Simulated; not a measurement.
CrBr2:

```xyz
3
Lattice="3.7447 -1.8311 0.0000 3.7447 1.8311 0.0000 -0.7268 0.0000 6.4659" Properties=species:S:1:pos:R:3 pbc="T T T"
Br    2.0956    0.0000    4.9579
Br    4.6669    0.0000    1.5080
Cr    0.0000    0.0000    0.0000
```

The cell is a database's computed one.

Base run:

```yaml
Program: an electronic-structure code
Functional: PBE
Potentials_or_basis: built-in PAW
Cutoff: "420 eV (not typed: the program's choice for these potentials)"
k_mesh: 8 × 8 × 4
Occupations: gaussian, width 0.03 eV
Spin: collinear spin, ferromagnetic start
Starting_moments: "[0.0, 0.0, 3.0] μB"
```

Its results: band gap on the k mesh 0.51 eV, indirect (least direct gap 0.71 eV); pressure -0.2 GPa; net moment 4.00 μB per cell; site moments Br -0.02; Cr +3.51 μB; largest force 0.137 eV/Å.

Q: After a change of settings the same cell gave: band gap on the k mesh 0.58 eV, indirect (least direct gap 0.77 eV); pressure 1.6 GPa; net moment 4.00 μB per cell; site moments Br -0.02; Cr +3.52 μB; largest force 0.016 eV/Å. Which change was it?
A. functional from PBE to PBEsol; occupations from gaussian, width 0.03 eV to gaussian, width 0.1 eV
B. functional from PBE to RPBE; occupations from gaussian, width 0.03 eV to fermi-dirac, width 0.05 eV
C. functional from PBE to LDA; occupations from gaussian, width 0.03 eV to gaussian, width 0.02 eV

A: B.

Caveats: this functional lacks dispersion, which binds the layers, so the pressure and a relaxed spacing across them are unreliable; the PAW data sets come from PBE, with cores solved anew for the run's functional, which leaves a small shift of forces and pressure (some runs).

Time and hardware: 5 timed runs behind this (inputs of 3 atoms) took 6.5 s to 2 min of wall time each (median 7.6 s), on 2 threads of various Intel Xeon processors. Of these: PBEsol single point, 6.5 s; PBE single point, 6.5 s; LDA single point, 7.6 s; RPBE band structure, 9.2 s. Each time covers all that its run computed. The hosts were shared, so the times are rough. The program was a development build.
